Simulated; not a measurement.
## SnS: stiffness from a series of strains

```xyz
2
Lattice="0.0000 2.9000 2.9000 2.9000 0.0000 2.9000 2.9000 2.9000 0.0000" Properties=species:S:1:pos:R:3 pbc="T T T"
Sn    2.9000    2.9000    2.9000
S     0.0000    0.0000    0.0000
```

Atoms are numbered in the order listed.

The cell is COD entry 1537798, as deposited and not checked against the literature; nothing was relaxed.

Spin–orbit coupling is left out, though it moves levels of the heavy atoms by tenths of an eV or more.

Level of theory: DFT, PBE, all-electron LAPW, scalar-relativistic.

Sampling and basis: a Γ-centred 9×9×9 k mesh, Fermi–Dirac smearing of 0.03 eV, basis error target 0.5 meV/atom, no spin polarisation.

The strain is applied along the Cartesian axes of the cell as listed (the other components stay zero). Fractional coordinates are held (clamped ions).

σ is the change of stress from the unstrained cell, whose pressure is 1.42 GPa (positive in compression); in σ tension is positive, so slopes are stress–strain coefficients at that pressure. In a metal the k mesh adds noise.

Only quantities that a quadratic follows smoothly over the whole series are listed; rougher ones are left out.

| εzz | σzz (GPa) | σxx (GPa) |
| --- | --- | --- |
| -0.0300 | -5.19 | -0.53 |
| -0.0100 | -1.53 | -0.17 |
| 0.0000 | 0.00 | 0.00 |
| 0.0100 | 1.36 | 0.17 |
| 0.0200 | 2.56 | 0.34 |
| 0.0300 | 3.61 | 0.51 |

Q: Fit the series and read off the stiffness at zero strain.

A: Least-squares fits y = p0 + p1 x + p2 x² to the rows give σzz (GPa): p1 = 146, p2 = -880; σxx (GPa): p1 = 17.3, p2 = -12. So C11 = 146 GPa and C12 = 17 GPa, which gives B = (C11 + 2 C12)/3 = 60 GPa.

Q: One run, at εzz = -0.0200, is withheld. Predict its row.

A: The fits give -3.28, -0.35; the run gave -3.26, -0.35.

Run times: 7 timed runs behind this (inputs of 2 atoms) needed 8.6 to 25 s of wall time each (median 23 s), on one thread of AMD EPYC 7R43 (Zen 3), where recorded. Launch command of the longest: `dft run input.yaml --threads 1 --pin off --max-ram 3072MiB --backend cpu --events-out ev --progress --plain --runs-dir out`. Some hosts were shared, so the times are rough. The program was a development build.
